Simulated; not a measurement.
**YHg: hydrostatic pressure series**

Method: DFT PBEsol, scalar-relativistic, plane waves, PAW. Run with 420 eV cutoff, 12×12×12 k-mesh, Gaussian smearing of 0.10 eV, no spin polarisation.

The relaxed crystal:

```yaml
crystal:
  lattice:
    - [3.66599, 0.00000, 0.00000]
    - [0.00000, 3.66599, 0.00000]
    - [0.00000, 0.00000, 3.66599]
  atoms:
    - { symbol: Y, position: [0.50000, 0.50000, 0.50000] }
    - { symbol: Hg, position: [0.00000, 0.00000, 0.00000] }
```

Cell and atoms are relaxed at each pressure within the symmetry of the start, at zero temperature, so transitions that lower the symmetry aren't seen. The k-mesh given is that at zero pressure and may differ at others. a, b and c are the lengths of the cell vectors above.

Spin–orbit coupling is left out, which can shift energies with elements as heavy as these.

```
P (GPa) V (Å³/atom) V/V0  a (Å) b (Å) c (Å)
     -1        24.98  1.014  3.683  3.683  3.683
      0        24.63  1.000  3.666  3.666  3.666
      1        24.31  0.987  3.650  3.650  3.650
      4        23.46  0.952  3.607  3.607  3.607
     12        21.76  0.883  3.517  3.517  3.517
     25        19.90  0.808  3.415  3.415  3.415
     50        17.68  0.718  3.282  3.282  3.282
     90        15.58  0.632  3.147  3.147  3.147
```

Q: What bulk modulus and pressure derivative fit these points?

A: A third-order Birch–Murnaghan fit gives B0 = 75 GPa and B0' = 4.2.

Cost: 8 of the runs behind this (inputs of 2 atoms) took 14 to 28 s of wall time each (median 17 s), on one thread of Arm Neoverse V1 or Arm Neoverse V2. For example: PBEsol cell relaxation, 17 s. Launch command: `dft run input.yaml --threads 1 --pin off --max-ram 2560MiB --backend cpu --events-out ev --progress --plain --runs-dir out`. The hosts were shared with other jobs. The program was a development build.
